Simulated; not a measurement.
Debugging a phonon calculation by linear response of CO2, space group P4_2/mnm (the Python package of the program (0.2.0)).

Script `dfpt_co2.py`:
```python
'''DFPT phonons of CO2.'''

from pathlib import Path

import dft as az
import numpy as np

lattice = az.Lattice.of(
    (3.5161, 0.0, 0.0),
    (0.0, 3.5161, 0.0),
    (0.0, 0.0, 4.1043),
)
sites = [
    ('C', (0.0, 0.0, 0.0)),
    ('C', (0.5, 0.5, 0.5)),
    ('O', (0.23, 0.23, 0.0)),
    ('O', (0.27, 0.73, 0.5)),
    ('O', (0.77, 0.77, 0.0)),
    ('O', (0.73, 0.27, 0.5)),
]
co2 = az.Crystal(lattice=lattice)
for symbol, position in sites:
    co2 = co2.atom(symbol, position)

base = (
    co2.calculation()
    .functional('lda')
    .pseudopotentials('paw')
    .basis(60)
    .occupations('fixed')
    .scf(max_iterations=60)
    .kpoints(6, 6, 4)
    .phonons('dfpt', dielectric=True, lo_to_directions=[(0, 0, 1)])
)
out = base.run(threads=1, runs_dir='runs')
ph = out.phonons

print('Gamma modes (1/cm):', ' '.join(f'{w:.1f}' for w in ph.gamma_omega_inv_cm))
print('in meV:', ' '.join(f'{w * 0.1239842:.2f}' for w in ph.gamma_omega_inv_cm))
field = out.phonons_dielectric
print('eps_inf diagonal:', np.round(np.diag(field.eps_inf), 3))
for site, z in zip(out.lattice.sites, field.zstar_e):
    print(f'Born charge {site.symbol:2s}', np.round(np.diag(z), 3) + 0.0)
rows = (Path(out.output_folder) / 'results' / 'optical_modes.tsv').read_text().splitlines()
for line in rows:
    if not line.startswith('#'):
        print('  '.join(f'{float(v):.3f}' for v in line.split()[:8]))
```

```console
$ python dfpt_co2.py
DeckWarning: basis.ecutwfc = 60 eV is below the records' recommended 420 eV, and the density's cutoff is lower with it unless basis.ecutrho_ratio is high enough to keep the records' density cutoff: compare with a run at a higher cutoff
DeckWarning: phonons.dielectric: true without phonons.rigid_motions: the static dielectric tensor ε⁰ will be withheld (ε∞, Z* and the rows of modes are given); for a crystal or a slab, whose only rigid motions are the translations, set phonons.rigid_motions: translations
RunWarning: iter 1: σ=0 fill of 16 bands saw a band overlap (occupied 19.2456 eV > unoccupied 15.7260 eV) — on an unconverged iterate often a transient of an unconverged empty band; one that stands at the close is told there (band_overlap_at_count); if the [...]
RunWarning: field response: ε∞ stands inside a basis, on 6×6×4 points; the force constants stand on the 6×6×4 k-mesh, whose period is 12.01 times the interband length at k = (0.3333, 0.3333, -0.5000), direct gap 6.460 eV, under 14: take them and everything [...]
Gamma modes (1/cm): -2182.7 -2175.7 -2175.7 -2125.2 -1410.9 -1332.1 -1332.1 -1309.0 -824.6 -468.7 -468.7 0.0 0.0 0.0 2879.7 2949.8 5172.0 5172.0
in meV: -270.62 -269.75 -269.75 -263.50 -174.92 -165.16 -165.16 -162.30 -102.24 -58.11 -58.11 0.00 0.00 0.00 357.04 365.72 641.24 641.24
eps_inf diagonal: [3.024 3.024 2.953]
Born charge C  [ 2.443  2.443 -0.075]
Born charge C  [ 2.443  2.443 -0.075]
Born charge O  [-1.221 -1.221  0.038]
Born charge O  [-1.221 -1.221  0.038]
Born charge O  [-1.221 -1.221  0.038]
Born charge O  [-1.221 -1.221  0.038]
0.000  0.000  0.000  -2182.697  1.000  0.000  0.000  0.000
0.000  0.000  0.000  -2175.680  2.000  0.230  0.005  -0.000
0.000  0.000  0.000  -2125.246  1.000  0.030  0.000  0.000
0.000  0.000  0.000  -1410.854  1.000  0.000  0.000  0.000
0.000  0.000  0.000  -1332.074  2.000  0.000  0.000  -0.000
0.000  0.000  0.000  -1309.010  1.000  0.000  0.000  -0.000
0.000  0.000  0.000  -824.587  1.000  0.000  0.000  0.000
0.000  0.000  0.000  -468.679  2.000  8.392  0.182  0.000
0.000  0.000  0.000  2879.746  1.000  0.000  0.000  0.000
0.000  0.000  0.000  2949.763  1.000  0.000  0.000  0.000
0.000  0.000  0.000  5171.957  2.000  115.607  2.505  -0.000
0.000  0.000  1.000  -2182.697  1.000  0.000  0.000  0.000
0.000  0.000  1.000  -2175.680  2.000  0.230  0.005  0.000
0.000  0.000  1.000  -2125.146  1.000  0.030  0.000  0.000
0.000  0.000  1.000  -1410.854  1.000  0.000  0.000  0.000
0.000  0.000  1.000  -1332.074  2.000  0.000  0.000  -0.000
0.000  0.000  1.000  -1309.010  1.000  0.000  0.000  0.000
0.000  0.000  1.000  -824.587  1.000  0.000  0.000  0.000
0.000  0.000  1.000  -468.679  2.000  8.392  0.182  -0.000
0.000  0.000  1.000  2879.746  1.000  0.000  0.000  0.000
0.000  0.000  1.000  2949.763  1.000  0.000  0.000  -0.000
0.000  0.000  1.000  5171.957  2.000  115.607  2.505  0.000
```
(Warnings from the package without file and line, shortened.)

The script ran to its end, but the result can't be trusted. Why?

The fault: the plane-wave cutoff is far below what the potentials need. Mended:

```diff
--- before
+++ after
@@ -28,3 +28,3 @@
     .pseudopotentials('paw')
-    .basis(60)
+    .basis(470)
     .occupations('fixed')
```

With that change:

```console
$ python dfpt_co2.py
DeckWarning: phonons.dielectric: true without phonons.rigid_motions: the static dielectric tensor ε⁰ will be withheld (ε∞, Z* and the rows of modes are given); for a crystal or a slab, whose only [...]
Gamma modes (1/cm): 0.0 0.0 0.0 214.0 214.0 226.9 226.9 311.0 346.3 386.2 526.4 547.8 552.3 552.3 1424.6 1439.3 2491.5 2491.5
in meV: 0.00 0.00 0.00 26.53 26.53 28.13 28.13 38.56 42.94 47.88 65.26 67.92 68.47 68.47 176.63 178.46 308.91 308.91
eps_inf diagonal: [3.089 3.089 2.464]
Born charge C  [2.38  2.38  1.211]
Born charge C  [2.38  2.38  1.211]
Born charge O  [-1.19  -1.19  -0.606]
Born charge O  [-1.19  -1.19  -0.606]
Born charge O  [-1.19  -1.19  -0.606]
Born charge O  [-1.19  -1.19  -0.606]
0.000  0.000  0.000  214.010  2.000  0.137  0.003  0.000
0.000  0.000  0.000  226.900  2.000  0.000  0.000  -0.000
0.000  0.000  0.000  311.042  1.000  0.000  0.000  0.000
0.000  0.000  0.000  346.318  1.000  0.000  0.000  -0.000
0.000  0.000  0.000  386.170  1.000  0.000  0.000  0.000
0.000  0.000  0.000  526.390  1.000  0.000  0.000  -0.000
0.000  0.000  0.000  547.836  1.000  7.753  0.000  -0.000
0.000  0.000  0.000  552.268  2.000  7.917  0.172  -0.000
0.000  0.000  0.000  1424.595  1.000  0.000  0.000  0.000
0.000  0.000  0.000  1439.337  1.000  0.000  0.000  0.000
0.000  0.000  0.000  2491.513  2.000  67.815  1.470  -0.000
0.000  0.000  1.000  214.010  2.000  0.137  0.003  0.000
0.000  0.000  1.000  226.900  2.000  0.000  0.000  -0.000
0.000  0.000  1.000  311.042  1.000  0.000  0.000  0.000
0.000  0.000  1.000  346.318  1.000  0.000  0.000  -0.000
0.000  0.000  1.000  386.170  1.000  0.000  0.000  -0.000
0.000  0.000  1.000  526.390  1.000  0.000  0.000  -0.000
0.000  0.000  1.000  552.268  2.000  7.917  0.172  -0.000
0.000  0.000  1.000  657.555  1.000  7.753  0.000  -0.000
0.000  0.000  1.000  1424.595  1.000  0.000  0.000  -0.000
0.000  0.000  1.000  1439.337  1.000  0.000  0.000  -0.000
0.000  0.000  1.000  2491.513  2.000  67.815  1.470  0.000
```
(Warnings from the package without file and line, shortened.)

What to keep in mind:
- The cell isn't relaxed first, so the values belong to this volume.
- A negative frequency stands for an imaginary mode.
- The structure is a deposited one; some such entries were measured under pressure or heat, so a shift against it needn't be the functional's error alone.
- The structure is taken as given; imaginary modes can come from an unrelaxed or unstable start.
- Wall time of the script: 63 s on 1 thread of Arm Neoverse V2, with other jobs on the host, peak memory 0.69 GiB.
